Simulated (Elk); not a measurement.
NaCl in Elk: the effect of functional

NaCl:

```
CELL_PARAMETERS angstrom
3.50219 0.00000 0.00000
0.00000 3.50219 0.00000
0.00000 0.00000 3.50219
ATOMIC_POSITIONS crystal
Cl 0.50000 0.50000 0.50000
Na 0.00000 0.00000 0.00000
```

Measurements of this composition are mostly on another form, of space group No. 225.

Alike in all runs:

```yaml
Program: Elk 11.2.3 (patched build)
Task: band structure
Potentials_or_basis: APW+lo
rgkmax: 8
k_mesh: 8 × 8 × 8
Occupations: fermi-dirac, width 0.05 eV
Spin: no spin polarisation
```

**Question.** One run gave: gap on the mesh 3.85 eV. Which functional did it use?
A. TB-mBJ
B. LDA
C. PBEsol

**Answer.** C.

```csv
functional,gap on the mesh (eV)
PBEsol,3.85
LDA,3.61
TB-mBJ,7.57
```

Caveats: this is a model potential without an energy functional, so only levels have meaning (some runs).

Wall times with 2 atoms in the input: LDA band structure, 7.5 s; PBEsol band structure, 7.6 s; TB-mBJ band structure, 33 s. They ran on 4 threads of Arm Neoverse V1. Each time covers all that its run computed. The hosts were shared with other jobs, which can slow a run.
